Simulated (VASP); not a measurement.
BaSi:

```xyz
4
Lattice="2.5140 -5.9645 0.0000 2.5140 5.9645 0.0000 0.0000 0.0000 4.1310" Properties=species:S:1:pos:R:3 pbc="T T T"
Ba    2.5140   -4.2944    1.0328
Ba    2.5140    4.2944    3.0983
Si    2.5140   -0.7396    1.0328
Si    2.5140    0.7396    3.0983
```

```yaml
Program: VASP 6.6.1
Task: relaxation of cell and atoms
Functional: PBE
Potentials_or_basis: VASP PAW PBE potentials, release 64 (Ba_sv, Si)
Cutoff: 600 eV
k_mesh: 8 × 8 × 10
Occupations: methfessel-paxton, width 0.1 eV
Spin: no spin polarisation
```

At the start: pressure 1.0 GPa; volume 30.97 Å³/atom.

**Question.** Where does the relaxation end?

**Answer.** Over 9 steps the energy falls by 9.1 meV/atom and the volume is 31.88 Å³/atom (+2.9 %); space group Cmcm (No. 63, to 0.05 Å).

The path:
| step | energy change (eV) | largest force (eV/Å) | pressure (GPa) | volume (Å³) |
| --- | --- | --- | --- | --- |
| 1 | 0.0000 | 0.4822 | 0.97 | 123.89 |
| 2 | -0.0268 | 0.2568 | -0.08 | 127.26 |
| 3 | -0.0284 | 0.1902 | -0.37 | 128.31 |
| 4 | -0.0337 | 0.0517 | -0.06 | 127.48 |
| 5 | -0.0342 | 0.0115 | 0.08 | 127.11 |
| 6 | -0.0356 | 0.0061 | 0.04 | 127.27 |
| 7 | -0.0364 | 0.0028 | 0.01 | 127.42 |
| 8 | -0.0362 | 0.0131 | -0.02 | 127.72 |
| 9 | -0.0366 | 0.0046 | 0.00 | 127.54 |

Final structure:
```
Ba Si
1.0
     2.52322   -6.09078    0.00000
     2.52322    6.09078    0.00000
     0.00000    0.00000    4.14942
Ba Si
2 2
Direct
  0.85991 0.14009 0.25000
  0.14009 0.85991 0.75000
  0.55730 0.44270 0.25000
  0.44270 0.55730 0.75000
```

Cost: the PBE cell relaxation behind this (4 atoms in its input) took 17 min of wall time on 2 MPI ranks of Intel Xeon Platinum 8259CL (Skylake/Cascade Lake). Launch command: `mpirun -np 2 vasp_std > vasp.out`. The host was shared with other jobs, which can slow a run.
